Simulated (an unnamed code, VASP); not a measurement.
## Mo32N (interstitial N in bcc Mo, hop from an octahedral to the next octahedral site): VASP beside the unnamed code

Aim: how closely do two programs agree when they are given the same cell, functional and k mesh? Of the first pair: The structure shown is the start of the unnamed-code relaxation below; VASP solves that cell, so the two are compared at the walk's first step.

Main program and level: unnamed code; plane waves, with VASP 6.6.1 beside it; PBE.

### 1. Set-up

The cell holds 33 atoms: 32 Mo and 1 N. Its edges and angles: a = 8.941 Å, b = 8.941 Å, c = 8.941 Å, α = 60.0°, β = 60.0°, γ = 60.0°. It derives from Mo (Mo (Im-3m)). Nearest the centre at fractional (0.375, 0.375, 0.625): Mo7 at 1.58 Å, N33 at 1.58 Å, Mo29 at 1.58 Å, Mo14 at 2.24 Å, Mo8 at 2.24 Å, Mo4 at 2.24 Å, Mo22 at 2.24 Å, Mo13 at 3.53 Å.

### 2. The unnamed code: relaxation, PBE

The unnamed code runs on its default PAW (the set named soft_2) files.

The two programs are compared at the cell with which this relaxation starts, whose forces are those of its first step.

The input, input.yaml:

```yaml
relax:
  f_tol: 0.02
  max_steps: 80
  escape_saddle: false
crystal:
  lattice:
    - [0.0, 6.32231142, 6.32231142]
    - [6.32231142, 0.0, 6.32231142]
    - [6.32231142, 6.32231142, 0.0]
  atoms:
    - { symbol: Mo, position: [0.0, 0.0, 0.0] }
    - { symbol: Mo, position: [0.125, 0.125, 0.125] }
    - { symbol: Mo, position: [0.25, 0.25, 0.25] }
    - { symbol: Mo, position: [0.375, 0.375, 0.375] }
    - { symbol: Mo, position: [0.0, 0.0, 0.5] }
    - { symbol: Mo, position: [0.125, 0.125, 0.625] }
    - { symbol: Mo, position: [0.25, 0.25, 0.75] }
    - { symbol: Mo, position: [0.375, 0.375, 0.875] }
    - { symbol: Mo, position: [0.0, 0.5, 0.0] }
    - { symbol: Mo, position: [0.125, 0.625, 0.125] }
    - { symbol: Mo, position: [0.25, 0.75, 0.25] }
    - { symbol: Mo, position: [0.375, 0.875, 0.375] }
    - { symbol: Mo, position: [0.0, 0.5, 0.5] }
    - { symbol: Mo, position: [0.125, 0.625, 0.625] }
    - { symbol: Mo, position: [0.25, 0.75, 0.75] }
    - { symbol: Mo, position: [0.375, 0.875, 0.875] }
    - { symbol: Mo, position: [0.5, 0.0, 0.0] }
    - { symbol: Mo, position: [0.625, 0.125, 0.125] }
    - { symbol: Mo, position: [0.75, 0.25, 0.25] }
    - { symbol: Mo, position: [0.875, 0.375, 0.375] }
    - { symbol: Mo, position: [0.5, 0.0, 0.5] }
    - { symbol: Mo, position: [0.625, 0.125, 0.625] }
    - { symbol: Mo, position: [0.75, 0.25, 0.75] }
    - { symbol: Mo, position: [0.875, 0.375, 0.875] }
    - { symbol: Mo, position: [0.5, 0.5, 0.0] }
    - { symbol: Mo, position: [0.625, 0.625, 0.125] }
    - { symbol: Mo, position: [0.75, 0.75, 0.25] }
    - { symbol: Mo, position: [0.875, 0.875, 0.375] }
    - { symbol: Mo, position: [0.5, 0.5, 0.5] }
    - { symbol: Mo, position: [0.625, 0.625, 0.625] }
    - { symbol: Mo, position: [0.75, 0.75, 0.75] }
    - { symbol: Mo, position: [0.875, 0.875, 0.875] }
    - { symbol: "N", position: [0.25, 0.5, 0.5] }
basis:
  ecutwfc: 420
  xc_grid: 2
hamiltonian:
  xc: pbe
kpoints:
  mp_grid: { grid: [4, 4, 4] }
scf:
  occupations: { method: methfessel_paxton, width: 0.1 }
  max_iter: 120
output:
  forces: true
checkpoint:
  write: "../end.run"
  compress: false
  write_wavefunctions: true
  write_every: 100000
```

Run with:

```
> dft run input.yaml --threads 8 --pin off --max-ram 14131MiB --backend cpu --events-out ev --progress --plain --runs-dir out
```

Numbers of over 12 decimals in the logs are rounded to 6 here.

The program printed:

```text
Engine: dft, aarch64-unknown-linux-gnu
Pseudopotentials: kind: paw
Pseudopotential: Mo, paw, valence charge 14, recommended cutoff 420 eV (normal), Mo.paw
Pseudopotential: N, paw, valence charge 5, recommended cutoff 420 eV (normal), N.paw
Functional definition: PBE
  parameter kappa = 0.804
  parameter beta = 0.066725
  exchange = pbe_x(kappa = kappa, mu = beta*pi^2/3)
  correlation = pbe_c(beta = beta)
Crystal: 33 atoms, lattice volume = 505.426 Å³
Basis set: ecut = 420 eV, 9841 PW (Γ), exchange–correlation on 120×120×120 points (8 copies of the dense FFT grid, shifted against one another)
Bands: 272, of which v1, the nominal top of the filled ones, is band 227 counted from 1 (226 counted from 0)
Symmetry: 16 space group operations
Space group: I4/mmm (ITA 139), of the structure as read, at distance tolerance 8.0e-5 Å
k-points: 13 of 64
Non-local potential: Mo, projectors of the file, l = 0: 3, l = 1: 2, l = 2: 2, l = 3: 1
Non-local potential: N, projectors of the file, l = 0: 2, l = 1: 2, l = 2: 1
PAW form: soft (Blöchl's): semilocal exchange-correlation on the pseudo side does not see the compensation charge
PAW one-centre angular grid: Mo, 590 points (default); XC on 64 Gauss nodes
PAW one-centre angular grid: N, 110 points (default); XC on 64 Gauss nodes
Initial density: superposition of atomic densities (neutral atoms: chi_scale 0, normalization atom), corrected by the library's trained network
Initial wavefunctions: pseudopotential atomic-orbital guess
Functional: x = pbe(κ = 0.804, μ = 0.219515), c = pbe(β = 0.066725)
SCF iter   1: F=—  HF=-158970.618265 eV  |F-HF|=—  |Δ(HF+E_count)|=         —  Δρ=7.73e-3  dr2=8.34e-1  ethr=1.77e-3  ⟨swp⟩=4.5  Hψ=11564  notcnv=0
preconditioner: auto → Kerker (q_TF=auto, 2.679 Å⁻¹)  [metal: Δε(μ)=0.008 eV  Ē_g=4.481 eV  σ=0.100 eV  W_gap=0.07  n_scr=168 (ndim 8)  ℏωp=23.2 eV  f_vac=0.000  D(μ)=27.07/eV (n_scr^D=258)]
SCF iter   2: F=—  HF=-158970.565526 eV  |F-HF|=—  |Δ(HF+E_count)|=   5.27e-2  S|Δr|=    0.00e0  Δρ=3.79e-3  dr2=2.09e-1  ethr=1.84e-4  ⟨swp⟩=1.0  Hψ=4069  notcnv=0  defer=1
SCF iter   3: F=—  HF=-158970.545567 eV  |F-HF|=—  |Δ(HF+E_count)|=   2.00e-2  S|Δr|=    0.00e0  Δρ=5.64e-4  dr2=2.78e-3  ethr=4.62e-5  ⟨swp⟩=2.0  Hψ=4426  notcnv=0  defer=1
SCF iter   4: F=—  HF=-158970.542953 eV  |F-HF|=—  |Δ(HF+E_count)|=   2.61e-3  S|Δr|=    0.00e0  Δρ=1.42e-4  dr2=1.42e-4  ethr=6.13e-7  ⟨swp⟩=2.0  Hψ=5877  notcnv=0  defer=1
SCF iter   5: F=-158970.542925 eV  HF=-158970.542932 eV  |F-HF|=6.69e-6  |Δ(HF+E_count)|=   2.10e-5  S|Δr|=    0.00e0  Δρ=3.58e-5  dr2=9.38e-6  ethr=2.21e-9  ⟨swp⟩=3.0  Hψ=12735  notcnv=0
SCF 1 converged in 5 iterations: F = -158970.542925 eV  dr2 = 9.38e-6
  greatest PAW one-centre occupation: 0.999 electrons in one spin orbital (limit 2), on the Mo atom at site 13 (counted from 0), in its partial waves of l = 0
relax step   1: F+E_penalty+E_count = -158970.54292525 eV  Δ(F+E_penalty+E_count) = +0.000e0 eV  max|allowed force component| = 1.855e1 eV/Å  Δτ_max = 0.0000 Å  (5 SCF iters, dr2 threshold 1.00e-5 eV, accepted)
Initial density: handed on by an earlier stage of this run
Initial wavefunctions: those handed on with the density
iter 1 solved again at ethr=1.71e-3 eV; its pass at ethr=3.10e-3 eV (dr2=7.73e0 eV) is discarded
SCF iter   1: F=—  HF=-158974.893608 eV  |F-HF|=—  |Δ(HF+E_count)|=         —  Δρ=2.61e-2  dr2=7.73e0  ethr=1.71e-3  ⟨swp⟩=1.5  Hψ=15569  notcnv=0  defer=274
preconditioner: auto → Kerker (q_TF=auto, 2.679 Å⁻¹)  [metal: Δε(μ)=0.012 eV  Ē_g=4.413 eV  σ=0.100 eV  W_gap=0.10  n_scr=168 (ndim 8)  ℏωp=23.2 eV  f_vac=0.000  D(μ)=24.96/eV (n_scr^D=258)]
SCF iter   2: F=—  HF=-158974.352847 eV  |F-HF|=—  |Δ(HF+E_count)|=   5.41e-1  S|Δr|=    0.00e0  Δρ=1.28e-2  dr2=1.95e0  ethr=1.71e-3  ⟨swp⟩=2.0  Hψ=4599  notcnv=0  defer=274
SCF iter   3: F=—  HF=-158974.194001 eV  |F-HF|=—  |Δ(HF+E_count)|=   1.59e-1  S|Δr|=    0.00e0  Δρ=2.27e-3  dr2=4.67e-2  ethr=4.31e-4  ⟨swp⟩=2.1  Hψ=5525  notcnv=0  defer=378
SCF iter   4: F=—  HF=-158974.185741 eV  |F-HF|=—  |Δ(HF+E_count)|=   8.26e-3  S|Δr|=    0.00e0  Δρ=5.20e-4  dr2=3.44e-3  ethr=1.03e-5  ⟨swp⟩=2.0  Hψ=4728  notcnv=0  defer=378
SCF iter   5: F=—  HF=-158974.185249 eV  |F-HF|=—  |Δ(HF+E_count)|=   4.93e-4  S|Δr|=    0.00e0  Δρ=1.47e-4  dr2=2.22e-4  ethr=7.59e-7  ⟨swp⟩=2.0  Hψ=4468  notcnv=0  defer=378
SCF iter   6: F=-158974.185209 eV  HF=-158974.185212 eV  |F-HF|=3.62e-6  |Δ(HF+E_count)|=   3.65e-5  S|Δr|=    0.00e0  Δρ=3.03e-5  dr2=6.31e-6  ethr=2.21e-8  ⟨swp⟩=3.0  Hψ=11369  notcnv=0
SCF 2 converged in 6 iterations: F = -158974.185209 eV  dr2 = 6.31e-6
  greatest PAW one-centre occupation: 0.998 electrons in one spin orbital (limit 2), on the Mo atom at site 13 (counted from 0), in its partial waves of l = 0
[...]
k-point 2: bands = [... 223 lower, 20.7105, 20.8526, 20.8702, 21.0144, 21.1310, 21.2304, 21.2363, 21.2604, ... 41 higher]
  k-point 12: bands = [... 223 lower, 20.8632, 21.0720, 21.1252, 21.1464, 21.1464, 21.2238, 21.2238, 21.3787, ... 41 higher]
--- Relaxed structure (7 steps of the walk, 7 accepted, 0 SCFs on fresh bases) ---
  F+E_penalty+E_count = -158975.93709587 eV   max|allowed force component| = 2.846e-3 eV/Å
  atoms:
    - { symbol: Mo, position: [0.00334333, 0.0, 0.0] }
    - { symbol: Mo, position: [0.126432, 0.123568, 0.123568] }
    - { symbol: Mo, position: [0.249700, 0.246677, 0.246677] }
    - { symbol: Mo, position: [0.403279, 0.346721, 0.346721] }
    - { symbol: Mo, position: [-0.00332263, 0.0069455, 0.499700] }
    - { symbol: Mo, position: [0.125882, 0.124106, 0.624118] }
    - { symbol: Mo, position: [0.250000, 0.255939, 0.744061] }
    - { symbol: Mo, position: [0.374118, 0.375882, 0.875894] }
    - { symbol: Mo, position: [-0.00332263, 0.499700, 0.0069455] }
    - { symbol: Mo, position: [0.125882, 0.624118, 0.124106] }
    - { symbol: Mo, position: [0.250000, 0.744061, 0.255939] }
    - { symbol: Mo, position: [0.374118, 0.875894, 0.375882] }
    - { symbol: Mo, position: [0.00593907, 0.5, 0.500000] }
    - { symbol: Mo, position: [0.096721, 0.653279, 0.653279] }
    - { symbol: Mo, position: [0.250300, 0.753323, 0.753323] }
    - { symbol: Mo, position: [0.373568, 0.876432, 0.876432] }
    - { symbol: Mo, position: [0.496657, 0.0, 0.0] }
    - { symbol: Mo, position: [0.631605, 0.118395, 0.118395] }
    - { symbol: Mo, position: [0.756945, 0.246677, 0.246677] }
    - { symbol: Mo, position: [0.873568, 0.376432, 0.376432] }
    - { symbol: Mo, position: [0.503323, -0.0069455, 0.500300] }
    - { symbol: Mo, position: [0.625894, 0.124106, 0.624118] }
    - { symbol: Mo, position: [0.750000, 0.253343, 0.746657] }
    - { symbol: Mo, position: [0.874106, 0.375882, 0.875894] }
    - { symbol: Mo, position: [0.503323, 0.500300, -0.0069455] }
    - { symbol: Mo, position: [0.625894, 0.624118, 0.124106] }
    - { symbol: Mo, position: [0.750000, 0.746657, 0.253343] }
    - { symbol: Mo, position: [0.874106, 0.875894, 0.375882] }
    - { symbol: Mo, position: [0.494061, 0.5, 0.5] }
    - { symbol: Mo, position: [0.626432, 0.623568, 0.623568] }
    - { symbol: Mo, position: [0.743055, 0.753323, 0.753323] }
    - { symbol: Mo, position: [0.868395, 0.881605, 0.881605] }
    - { symbol: N, position: [0.250000, 0.5, 0.500000] }
```

Wall time 3.3 min (8 threads of Arm Neoverse N1, shared host); peak memory 5.6 GiB.

### 3. VASP: single point, PBE, start cell, pair 1

The same cell, functional, mesh and smearing now go to VASP, with its own data sets.

Lines of VASP's logs that name or quote its potential files are left out.

The input, INCAR:

```
SYSTEM = Mo32N
PREC = Accurate
ENCUT = 520
EDIFF = 1E-06
NELM = 120
ISMEAR = 1
SIGMA = 0.1
LREAL = Auto
ALGO = Normal
GGA = PE
NBANDS = 264
LASPH = .TRUE.
LORBIT = 11
LWAVE = .FALSE.
LCHARG = .FALSE.
ISIF = 2
GGA_COMPAT = .FALSE.
KPAR = 4
```

The input, POSCAR:

```
Mo32N
1.0
    0.0000000000      6.3223114241      6.3223114241
    6.3223114241      0.0000000000      6.3223114241
    6.3223114241      6.3223114241      0.0000000000
Mo N
32 1
Direct
    0.0000000791      0.9999999665      0.9999999665
    0.1250001133      0.1249999551      0.1249999551
    0.2500001330      0.2499999749      0.2499999749
    0.3750000737      0.3749999947      0.3749999947
    0.0000001103      0.9999999185      0.4999999976
    0.1250000821      0.1250000030      0.6249999862
    0.2500001019      0.2500000228      0.7499999102
    0.3750001216      0.3749999467      0.8749999300
    0.0000001103      0.4999999976      0.9999999186
    0.1250000821      0.6249999862      0.1250000030
    0.2500001019      0.7499999102      0.2500000228
    0.3750001216      0.8749999299      0.3749999467
    0.0000001582      0.4999999665      0.4999999665
    0.1250001301      0.6249999383      0.6249999383
    0.2500000708      0.7499999581      0.7499999581
    0.3750000905      0.8749999779      0.8749999779
    0.5000001246      0.9999999665      0.9999999665
    0.6250000965      0.1249999719      0.1249999719
    0.7500000539      0.2499999749      0.2499999749
    0.8750000905      0.3749999779      0.3749999779
    0.5000000935      0.0000000144      0.4999999354
    0.6250000654      0.1250000030      0.6249999862
    0.7500001019      0.2499999437      0.7499999892
    0.8750001384      0.3749999467      0.8749999300
    0.5000000935      0.4999999354      0.0000000144
    0.6250000654      0.6249999862      0.1250000030
    0.7500001019      0.7499999892      0.2499999437
    0.8750001384      0.8749999299      0.3749999467
    0.5000000456      0.4999999665      0.4999999665
    0.6250001133      0.6249999551      0.6249999551
    0.7500001498      0.7499999581      0.7499999581
    0.8750001073      0.8749999611      0.8749999611
    0.2500001019      0.4999999665      0.4999999665
```

The input, KPOINTS:

```
Automatic mesh
0
Gamma
4 4 4
0 0 0
```

PAW data sets: Mo_sv and N (PBE family, release 64).

Run with:

```
> mpirun -np 4 vasp_std
```

The program printed:

```text
[banner, memory and clock lines left out]
running    4 mpi-ranks, on    1 nodes
[...]
LDA part: xc-table for (Slater+PW92), standard interpolation
 POSCAR, INCAR and KPOINTS ok, starting setup
[...]
entering main loop
       N       E                     dE             d eps       ncg     rms          rms(c)
DAV:   1     0.619190445838E+04    0.61919E+04   -0.28052E+05  6896   0.182E+03
DAV:   2    -0.513806316788E+02   -0.62433E+04   -0.61012E+04  7176   0.587E+02
DAV:   3    -0.363819318028E+03   -0.31244E+03   -0.30027E+03  9168   0.117E+02
DAV:   4    -0.376110679423E+03   -0.12291E+02   -0.11966E+02  8312   0.167E+01
[...]
DAV:  16    -0.352139711834E+03    0.72988E-05   -0.76247E-05  8872   0.264E-02    0.178E-02
DAV:  17    -0.352139707754E+03    0.40794E-05   -0.20723E-05  8376   0.158E-02    0.850E-03
DAV:  18    -0.352139707993E+03   -0.23908E-06   -0.25286E-06  5152   0.491E-03
   1 F= -.35213971E+03 E0= -.35213958E+03  d E =-.393811E-03
```

OUTCAR, selected parts (step 3):

```text
  Total       68.5263772     11.7656994     11.7656994     -0.0000000      0.0000000      0.0000000
  in kB      217.2254502     37.2967237     37.2967237     -0.0000000      0.0000000      0.0000000
  external PRESSURE =      97.2729659 kB  Pullay stress =       0.0000000 kB

 POSITION                                       TOTAL-FORCE (eV/Angst)
 -----------------------------------------------------------------------------------
     12.64462      6.32231      6.32231         0.000000      0.140455      0.140455
      1.58058      1.58058      1.58058        -0.112571     -0.000000     -0.000000
      3.16116      3.16116      3.16116        -0.162490     -0.311228     -0.311228
      4.74173      4.74173      4.74173       -18.666118     -0.000000     -0.000000
      9.48347      3.16116      6.32231         0.162490     -0.311228      0.311228
      4.74173      4.74173      1.58058        -0.176743     -0.000000      0.048765
      6.32231      6.32231      3.16116         0.000000      1.439242     -1.439242
      7.90289      7.90289      4.74173         0.176743     -0.048765     -0.000000
      9.48347      6.32231      3.16116         0.162490      0.311228     -0.311228
      4.74173      1.58058      4.74173        -0.176743      0.048765     -0.000000
      6.32231      3.16116      6.32231         0.000000     -1.439242      1.439242
      7.90289      4.74173      7.90289         0.176743     -0.000000     -0.048765
      6.32231      3.16116      3.16116         0.000000     -1.439242     -1.439242
      7.90289      4.74173      4.74173        18.666118     -0.000000     -0.000000
[...]
-----------------------------------------------------------------------------------
    total drift:                                0.008332      0.003766      0.000747

  FREE ENERGIE OF THE ION-ELECTRON SYSTEM (eV)
  ---------------------------------------------------
  free  energy   TOTEN  =      -352.1397079935 eV

  energy  without entropy=     -352.1393141821  energy(sigma->0) =     -352.13957672

[... 2 further parts left out ...]
[key lines of the parts left out:]
E-fermi :  12.5845
```

This run has no spin polarisation, so a moment on Mo, if there is one, isn't seen. Its electron count is odd, so without a moment it is a metal by construction.

[end of part 1 of 2]

[Lines on the potential files, build, host, timing and source positions are cut from VASP's logs without a mark.]

[Logs are printed without paths, hosts, clocks, repeated set-up lines and the standing remarks that a program may print on its own settings, such as how far it seeks lower states.]

[Hosts, paths, dates, database ids (printed as entryN), source tags and the programs' standing remarks are cut or masked in the printed files.]

[VASP runs that did not converge can be left out without a line of their own.]
